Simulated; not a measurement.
## CaSiO3: field gradients against cell size

Reference cell: a structure deposited in the COD, its atoms then relaxed with PBE in this cell.

```xyz
30
Lattice="6.6501 0.0000 0.0000 1.5945 6.5044 0.0000 1.0594 3.0805 8.7093" Properties=species:S:1:pos:R:3 pbc="T T T"
Ca    6.1089    4.9212    0.0023
Ca    3.1951    4.6636    8.7070
Ca    5.6424    7.0214    2.9229
Ca    3.6616    2.5635    5.7864
Ca    6.8628    2.8264    3.0648
Ca    2.4412    6.7585    5.6445
Si    4.1180    4.0271    2.6275
Si    5.1860    5.5577    6.0818
Si    2.6947    4.7679    0.1359
Si    6.6093    4.8170    8.5734
Si    2.3543    6.3497    2.5675
Si    6.9497    3.2352    6.1418
O     4.4173    2.7267    3.5234
O     4.8867    6.8581    5.1859
O     5.5118    4.7892    2.2963
O     3.7922    4.7957    6.4130
O     3.3392    3.6227    1.1977
O     5.9648    5.9622    7.5116
O     2.7529    7.0561    7.8766
O     6.5511    2.5288    0.8327
O     4.9088    8.7537    8.1859
O     4.3952    0.8311    0.5235
O     1.7201    5.6749    1.1832
O     7.5839    3.9100    7.5262
O     7.8974    6.9875    3.5531
O     1.4066    2.5974    5.1562
O     1.8680    0.9747    2.2408
O     7.4360    8.6102    6.4685
O     3.0402    5.0597    3.3872
O     6.2638    4.5252    5.3221
```

Atoms are numbered from 1 in the order listed; like atoms form one site, named after its first atom.

Level of theory: DFT, PBE, plane waves and PAW, scalar-relativistic, 420 eV cutoff, Γ-centred 4×4×3 k-points, Fermi–Dirac smearing 0.02 eV.

The cell is scaled uniformly, and the ions keep their fractional positions. The k-mesh differs between the runs (4×4×3 at 0.97, 4×4×3 at 1.00, 4×4×3 at 1.03, 3×4×3 at 1.06), which moves gradients too. Five of the sites with a gradient are followed.

```csv
V/V₀,Ca1 V_zz (η),Ca3 V_zz (η),Ca5 V_zz (η),Si7 V_zz (η),Si9 V_zz (η)
0.97,3.59 (0.67),2.39 (0.74),-4.38 (0.94),3.25 (0.62),-4.43 (0.92)
1.00,3.42 (0.67),2.26 (0.74),-4.17 (0.95),3.20 (0.63),-4.32 (0.93)
1.03,3.26 (0.67),2.14 (0.74),-3.97 (0.96),3.16 (0.63),-4.22 (0.94)
1.06,?,?,?,?,?
```

Q: Fill in the row for V/V₀ = 1.06 (V_zz in 10²¹ V/m²).

A: Ca1: 3.11 (0.66), Ca3: 2.02 (0.75), Ca5: -3.79 (0.97), Si7: 3.12 (0.63), Si9: -4.13 (0.95). Worked for Si9: a power law through the other 3 rows, |V_zz| = 4.32 × (V/V₀)^-0.79, gives 4.13 at V/V₀ = 1.06, against 4.13 from the run (+0.0 %). Logarithmic slopes d ln|V_zz|/d ln V over the series: Ca1 -1.6, Ca3 -1.9, Ca5 -1.6, Si7 -0.5, Si9 -0.8. Point charges on a uniformly scaled lattice would give −1; charge that moves in the bonds makes the difference.

The atoms aren't relaxed in the scaled cells (forces up to 0.91 eV/Å): every bond scales with the cell, where a real crystal would keep its stiff bonds nearly fixed.

Timing: 4 timed runs behind this (inputs of 30 atoms) took 1.9 to 7.1 min of wall time each, on one thread of Arm Neoverse V2. Launch command: `dft run input.yaml --threads 1 --pin off --max-ram 3072MiB --backend cpu --events-out ev --progress --plain --runs-dir out`. The hosts were shared, and the program was a development build.
